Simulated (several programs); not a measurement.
Ba2HN (from a published structure, hydrogen sites as listed), relaxed with r2SCAN in the unnamed code, was computed with several methods. It is trigonal, R-3m (No. 166); a = 4.008 Å, c = 20.719 Å in the conventional setting, 24.02 Å³ an atom. Ba has 3 N at 2.76 Å and 3 H at 3.03 Å; H has 6 Ba at 3.03 Å; N has 6 Ba at 2.76 Å. No spin polarisation; the structure comes from an open crystallographic database, the properties from the calculation.

```cif
data_structure
_symmetry_space_group_name_H-M 'R-3m:H'
_symmetry_Int_Tables_number 166
_cell_length_a 4.0076
_cell_length_b 4.0076
_cell_length_c 20.7195
_cell_angle_alpha 90.000
_cell_angle_beta 90.000
_cell_angle_gamma 120.000
_cell_volume 288.19
loop_
_atom_site_label
_atom_site_type_symbol
_atom_site_symmetry_multiplicity
_atom_site_Wyckoff_symbol
_atom_site_fract_x
_atom_site_fract_y
_atom_site_fract_z
_atom_site_occupancy
Ba1 Ba 6 c 0.00000 0.00000 0.23908 1
H1 H 3 a 0.00000 0.00000 0.00000 1
N1 N 3 b 0.33333 0.66667 0.16667 1
```

Gaps and times are for a single point on this cell; volume and bulk modulus come from each method's own relaxation or energy curve at fixed shape, which is too stiff where a cell has free coordinates or axes. Times are rough, from shared hosts (Intel Xeon Platinum 8559C; NVIDIA H100 80GB HBM3), and each method has its own mesh and cell size. A dagger marks a closed or tiny gap in a crystal that DFT finds insulating: a failure of the method or a wrong SCF state. A double dagger marks a value from a curve with shape and coordinates held. PM6 (MOPAC), PM7 (MOPAC) treat a cluster of cells at its zone centre, which samples few k points: where these miss a band edge, the gap comes out too large for that reason alone. Gaps from k meshes are read at a limited set of points (mesh, symmetry points, PBE's band edges), so each method's own least gap may be somewhat smaller. xTB and the PM methods were fitted mostly to molecules, and can miss a solid's gap by electronvolts. Minimal bases can be far off for gaps. Times of the plane-wave ladder aren't listed, since it ran on unlike processors and cards. Curves at held shape can't give the bulk modulus of a layered or molecular crystal, so none is listed. GLLB-SC's gap includes the derivative discontinuity. G0W0 is at finite bands, cutoff and mesh. d marks a direct gap, i an indirect one (no mark: not told apart), a dash a value that wasn't computed or didn't pass its checks.

```json
{"method": "light PBE (260 eV and a coarse mesh)", "kind": "light plane-wave", "gap (eV)": "1.09 i", "own volume (Å³/atom)": "–", "bulk modulus (GPa)": "–", "atoms computed": "4", "processor time": "0.92 s"}
{"method": "PM7 (MOPAC)", "kind": "semi-empirical", "gap (eV)": "2.13", "own volume (Å³/atom)": "–", "bulk modulus (GPa)": "–", "atoms computed": "cluster", "processor time": "–"}
{"method": "PBE", "kind": "semilocal", "gap (eV)": "1.10 i", "own volume (Å³/atom)": "24.22", "bulk modulus (GPa)": "–", "atoms computed": "4", "processor time": "–"}
{"method": "r2SCAN", "kind": "semilocal", "gap (eV)": "1.35 i", "own volume (Å³/atom)": "24.02", "bulk modulus (GPa)": "–", "atoms computed": "4", "processor time": "–"}
{"method": "G0W0@r2SCAN (180 eV screening cutoff)", "kind": "many-body", "gap (eV)": "1.87", "own volume (Å³/atom)": "–", "bulk modulus (GPa)": "–", "atoms computed": "4", "processor time": "–"}
{"method": "G0W0@PBE (260 eV screening cutoff)", "kind": "many-body", "gap (eV)": "1.85", "own volume (Å³/atom)": "–", "bulk modulus (GPa)": "–", "atoms computed": "4", "processor time": "–"}
{"method": "GLLB-SC (GPAW)", "kind": "model potential", "gap (eV)": "2.76", "own volume (Å³/atom)": "–", "bulk modulus (GPa)": "–", "atoms computed": "4", "processor time": "–"}
{"method": "PBE/SZV (CP2K)", "kind": "small basis", "gap (eV)": "overlap 0.15†", "own volume (Å³/atom)": "–", "bulk modulus (GPa)": "–", "atoms computed": "4", "processor time": "–"}
{"method": "PBE/single zeta (GPAW)", "kind": "small basis", "gap (eV)": "overlap 0.03†", "own volume (Å³/atom)": "–", "bulk modulus (GPa)": "–", "atoms computed": "4", "processor time": "–"}
{"method": "PBE/DZVP (CP2K)", "kind": "small basis", "gap (eV)": "1.30 i", "own volume (Å³/atom)": "24.62‡", "bulk modulus (GPa)": "–", "atoms computed": "4", "processor time": "–"}
{"method": "PM6 (MOPAC)", "kind": "semi-empirical", "gap (eV)": "2.49", "own volume (Å³/atom)": "–", "bulk modulus (GPa)": "–", "atoms computed": "cluster", "processor time": "–"}
```

Problem. How far from the measured values lie the methods that can be set against them?

Solution.
- Volume, measured 23.97 Å³ an atom: PBE +1.0 %, r2SCAN +0.2 %.
The calculations are for a static lattice; samples hold vibrations, temperature and, in optical gaps, excitons. A measured value is shown where most reports agree with it, and only for the quantities listed. Sources: 23.97 Å³ an atom (293 K; Crystallography Open Database).

Spin-orbit coupling is left out.
